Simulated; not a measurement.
The system is CuAgO2.

```
Ag Cu O
1.0
     3.28572   -1.41547    0.00000
     3.28572    1.41547    0.00000
    -2.37374    0.00000    5.53937
Ag Cu O
1 1 2
Direct
  0.00000 0.00000 0.00000
  0.50000 0.50000 0.50000
  0.12455 0.12455 0.71623
  0.87545 0.87545 0.28377
```

The cell comes from a database or a generator and needn't be the stable form of this composition.

* Program: an electronic-structure code
* Task: single point
* Functional: PBE
* Potentials or basis: built-in PAW
* Cutoff: 420 eV (not typed: the program's choice for these potentials)
* k mesh: 10 × 10 × 5
* Occupations: fermi-dirac, width 0.05 eV
* Spin: no spin polarisation

On this cell: pressure -0.4 GPa; largest force 0.097 eV/Å; band gap on the k mesh none (metal or under the smearing width).

The same run follows on a disturbed copy (atoms moved at random, drawn with an rms of 0.05 Å):

```xyz
4
Lattice="3.2857 -1.4155 0.0000 3.2857 1.4155 0.0000 -2.3737 0.0000 5.5394" Properties=species:S:1:pos:R:3 pbc="T T T"
Ag   -0.0578    0.0128   -0.0175
Cu    2.0765    0.0332    2.7914
O    -0.8778   -0.0349    4.0186
O     5.0828    0.0894    1.5714
```

Question: What changes?

Answer: The energy (extrapolated to zero smearing) moves by +11.9 meV/atom; pressure -0.9 GPa; largest force 0.663 eV/Å; band gap on the k mesh none (metal or under the smearing width).

Forces on the atoms (eV/Å):
```
Ag   0.100  0.022  0.042
Cu   0.160 -0.075  0.038
O   -0.231  0.561 -0.267
O   -0.030 -0.508  0.187
```

Stress tensor (GPa, compression positive):
```
 0.20  1.34 -0.01
 1.34 -0.93  3.83
-0.01  3.83 -1.86
```

Caveats: the run has no spin polarisation; semilocal functionals often make such compounds metallic where correlation or magnetic order opens a gap, which also shifts bond lengths.

Of two timed runs behind this (PBE single point; inputs of 4 atoms), the shorter needed 5.2 s of wall time and the longer 16 s, on 2 threads of Arm Neoverse V1. Launch command: `dft run input.yaml --threads 2 --pin off --max-ram 5120MiB --backend cpu --events-out ev --progress --plain --runs-dir out`. The hosts were shared with other jobs. The program was a development build.
